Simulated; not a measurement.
Level of theory: DFT PBE, scalar-relativistic, plane waves, PAW. Settings: cutoff 420 eV, Γ-centred meshes spaced at most about 0.3 Å⁻¹, and about 0.25 Å⁻¹ or finer for metals (2π included), Gaussian smearing. No spin polarisation.

Temperature and zero-point effects are left out.

Two relaxed structures of SiNi:

A.

```
CELL_PARAMETERS angstrom
1.33915 0.77316 3.71900
-1.33915 0.77316 3.71900
0.00000 -1.54632 3.71900
ATOMIC_POSITIONS crystal
Si 0.50000 0.50000 0.50000
Ni 0.00000 0.00000 0.00000
```

B.

```
CELL_PARAMETERS angstrom
3.02120 0.00000 0.00000
0.00000 3.28871 0.00000
0.00000 0.00000 4.71217
ATOMIC_POSITIONS crystal
Si 0.50000 0.50000 0.84280
Si 0.00000 0.00000 0.15720
Ni 0.50000 0.50000 0.34206
Ni 0.00000 0.00000 0.65794
```

Question: Which is lower in energy, and by how much?

Answer: B is lower, by 115 meV/atom. A has the CuPt (L1_1) type, space group R-3m (No. 166), 11.6 Å³/atom and no gap on its mesh; B has space group Pmmn (No. 59), 11.7 Å³/atom and no gap. Counting Si atoms around Ni (those within 1.25 times the shortest such distance or 1.15 times the sum of covalent radii, 1.27 where that leaves under three), A and B both have Ni 6. Origin: A, invented; B, reached from a cell as deposited in COD. The lowest form computed isn't among them: it has the MnP type, space group Pnma (No. 62), 12.2 Å³/atom, is reached from a measured cell (COD) and lies 51 meV/atom below the best shown. Checks on B: no imaginary mode at Γ (other wave vectors untested).

A magnetic state wasn't ruled out in cells without spin, among them R-3m, Pmmn. Cells relaxed within their symmetry can be saddle points. Some candidate types were left out of the draw beforehand, so a known form may be missing.
